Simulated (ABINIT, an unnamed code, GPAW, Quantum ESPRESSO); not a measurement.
# Cu3Pt: programs and potentials compared

```
Pt Cu
1.0
     3.71000    0.00000    0.00000
     0.00000    3.71000    0.00000
     0.00000    0.00000    3.71000
Pt Cu
1 3
Direct
  0.00871 0.99377 0.99237
  0.50309 0.50431 0.00551
  0.48735 0.00597 0.50376
  0.01087 0.50493 0.52404
```

Atoms were shifted at random by some hundredths of an Å from the given cell, which wasn't relaxed again for these runs.

Alike in all runs: task single point; functional PBEsol; k mesh 7 × 7 × 7; occupations fermi-dirac, width 0.05 eV; no spin polarisation; no spin-orbit coupling. Pressure is positive in compression and, in plane waves, holds the error of the finite cutoff.

```tsv
program and potentials	plane-wave cutoff (eV)	notes	pressure (GPa)	largest force (eV/Å)	energy over the undisturbed cell (meV/atom)
GPAW, PAW data sets generated for this functional	600	12.25 valence electrons an atom on average; this data set often lies off other programs	-3.53	1.121	20.80
unnamed code, all-electron LAPW, scalar-relativistic	-	-	-5.01	1.100	-
ABINIT, PseudoDojo NC SR PBEsol v0.4.1 standard	1252	18.75 valence electrons an atom on average	-5.33	1.102	-
Quantum ESPRESSO, GBRV 1.5 PBEsol	762	18.25 valence electrons an atom on average	-5.13	1.109	20.56
```

Force on atom 1 (Pt), eV/Å:

```tsv
program and potentials	x	y	z
GPAW, PAW data sets generated for this functional	-0.544	0.447	0.872
unnamed code, all-electron LAPW, scalar-relativistic	-0.533	0.440	0.856
ABINIT, PseudoDojo NC SR PBEsol v0.4.1 standard	-0.534	0.440	0.857
Quantum ESPRESSO, GBRV 1.5 PBEsol	-0.537	0.443	0.863
```

The pressure spans -5.33 (ABINIT, PseudoDojo NC SR PBEsol v0.4.1 standard) to -3.53 GPa (GPAW, PAW data sets generated for this functional), with all-electron results at -5.01. The pressure on the cell as given of GPAW, PAW data sets generated for this functional lies far from the others; the cause wasn't traced.

The functional is the same throughout but for its coding, so the spread measures potentials, basis and numerics; runs on potential files found faulty are left out.

Wall times with 4 atoms in the input: PBEsol single point in the unnamed code, 4.2 min on 2 threads. The hosts were shared, and the unnamed code was a development build. Quantum ESPRESSO was version 7.5.
